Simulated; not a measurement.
# RbO: why energy differences converge before total energies

Computed with DFT PBEsol, scalar-relativistic, plane waves, PAW.

```
CELL_PARAMETERS angstrom
-2.10050 2.99150 3.53750
2.10050 -2.99150 3.53750
2.10050 2.99150 -3.53750
ATOMIC_POSITIONS crystal
Rb 0.25000 0.25000 0.00000
Rb 0.75000 0.75000 0.00000
O 0.62500 0.00000 0.62500
O 0.37500 0.00000 0.37500
```

```
Γ-centred k-mesh : 8×8×8
occupation rule  : Gaussian smearing, 0.02 eV
spin treatment   : unpolarised
```

A second cell has all atoms moved and the lattice slightly strained:

```yaml
crystal:
  lattice:
    - [-2.03808, 2.97425, 3.49736]
    - [2.13447, -2.97280, 3.55337]
    - [2.05695, 2.98605, -3.49614]
  atoms:
    - { symbol: Rb, position: [0.23992, 0.25355, 0.00560] }
    - { symbol: Rb, position: [0.74302, 0.74376, 0.99026] }
    - { symbol: O, position: [0.60577, 0.97434, 0.60237] }
    - { symbol: O, position: [0.38021, 0.98250, 0.37051] }
```

It ran on a 6×6×8 mesh, another than the first cell's, which shifts the difference by nearly the same amount at every cutoff. Both were run at several values of the cutoff; energies per atom at zero smearing, errors against the largest value (420 eV), which isn't proved converged itself.

| cutoff | error, first cell (meV) | error, second cell (meV) |
| --- | --- | --- |
| 250 eV | 899.43 | 937.95 |
| 300 eV | 223.09 | 229.24 |
| 350 eV | 45.22 | 45.29 |

At the largest value the second cell lies 37.30 meV/atom above the first. What is the error of that difference at each value, and where does each quantity come within 1 meV/atom?

The error of the difference is the second cell's error less the first's:
| cutoff | difference (meV) | its error (meV) |
| --- | --- | --- |
| 250 eV | 75.82 | 38.52 |
| 300 eV | 43.44 | 6.15 |
| 350 eV | 37.36 | 0.07 |

No value below the largest brings the first cell's total energy within 1 meV/atom, while the difference is there from 350 eV on. Most of the error cancels, by a factor of about 36 in the median. A missing short wave mostly misdescribes the region near each nucleus, which both cells share; what doesn't cancel comes largely from the change of volume and bonding.

1 further run of this set isn't shown.

Timing: 8 timed runs behind this (PBEsol single point; inputs of 4 atoms) needed 1.8 to 9.8 s of wall time each (median 4 s), on 2 threads (processor not recorded). The program was a development build.
